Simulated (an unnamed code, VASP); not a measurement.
**LiBr in VASP and in the unnamed code**

Contents of POSCAR:

```
LiBr
1.0
    4.3587873557      0.0000000000      0.0000000000
   -2.1793936779      3.7748205798      0.0000000000
    0.0000000000      0.0000000000      6.4448365099
Li Br
2 2
Direct
    0.6666666700      0.3333333300      0.8544647413
    0.3333333300      0.6666666700      0.3544647413
    0.6666666700      0.3333333300      0.5205332587
    0.3333333300      0.6666666700      1.0205332587
```

The input INCAR.step1:

```
SYSTEM = LiBr
  PREC = Accurate
  ENCUT = 520
  ISMEAR = 0
  SIGMA = 0.02
  LREAL = .FALSE.
  LASPH = .TRUE.
  NELM = 100
  NBANDS = 18
  GGA = PE
  ALGO = Normal
  EDIFF = 1E-4
  LWAVE = .TRUE.
  LCHARG = .FALSE.
```

INCAR.step2

```
SYSTEM = LiBr
  PREC = Accurate
  ENCUT = 520
  EDIFF = 1E-7
  ISMEAR = 0
  SIGMA = 0.02
  LREAL = .FALSE.
  LASPH = .TRUE.
  NELM = 100
  ALGO = Normal
  ISIF = 2
  LWAVE = .FALSE.
  LCHARG = .FALSE.
  METAGGA = R2SCAN
  LMIXTAU = .TRUE.
  NBANDS = 18
  ISTART = 1
```

KPOINTS

```
regular mesh
0
G
  6 6 4
  0 0 0
```

Input for the unnamed code:

```yaml
crystal:
  lattice:
    - [4.3587873557, 0.0, 0.0]
    - [-2.1793936779, 3.7748205798, 0.0]
    - [0.0, 0.0, 6.4448365099]
  atoms:
    - { symbol: Li, position: [0.66666667, 0.33333333, 0.8544647413] }
    - { symbol: Li, position: [0.33333333, 0.66666667, 0.3544647413] }
    - { symbol: Br, position: [0.66666667, 0.33333333, 0.5205332587] }
    - { symbol: Br, position: [0.33333333, 0.66666667, 1.0205332587] }
basis:
  ecutwfc: 500
kpoints:
  mp_grid: { grid: [6, 6, 4] }
hamiltonian:
  xc: r2scan
scf:
  occupations: { method: gaussian, width: 0.02 }
output:
  forces: true
  stress: true
  eigenvalues: true
```

Alike in both runs: task single point; functional r2SCAN; k mesh 6 × 6 × 4; occupations gaussian, width 0.02 eV; no spin polarisation.

```csv
,VASP,unnamed code
version,VASP 6.6.1,unnamed code
potentials or method,"VASP PAW PBE potentials, release 64 (Li_sv, Br)","scalar-relativistic, plane waves, PAW"
plane-wave cutoff (eV),520,500
valence electrons in the cell,20,20
```

|  | VASP | unnamed code | unnamed code less VASP |
| --- | --- | --- | --- |
| gap on the k mesh at the Fermi level (eV) | 5.48 | 5.45 | -0.025 |
| least direct gap on the mesh (eV) | 5.48 | 5.45 | -0.025 |
| rms of the force components (eV/Å) | 0.968 | 0.934 | -0.0336 |

Atom by atom the forces differ by 0.034 eV/Å (rms over components).

Caveats: the PAW data sets were made with another functional, which shifts forces and pressure a little (VASP). A k mesh can miss the band edges.

Run times:

- unnamed code: 11 s of wall time on 1 thread (processor not recorded), started by `dft run input.yaml --threads 1 --pin off --max-ram 1331MiB --backend cpu --events-out ev --progress --plain --runs-dir out`.

Each run was timed once on a shared host, so it is rough. A time includes anything else that the run computed. The unnamed code was a development build.
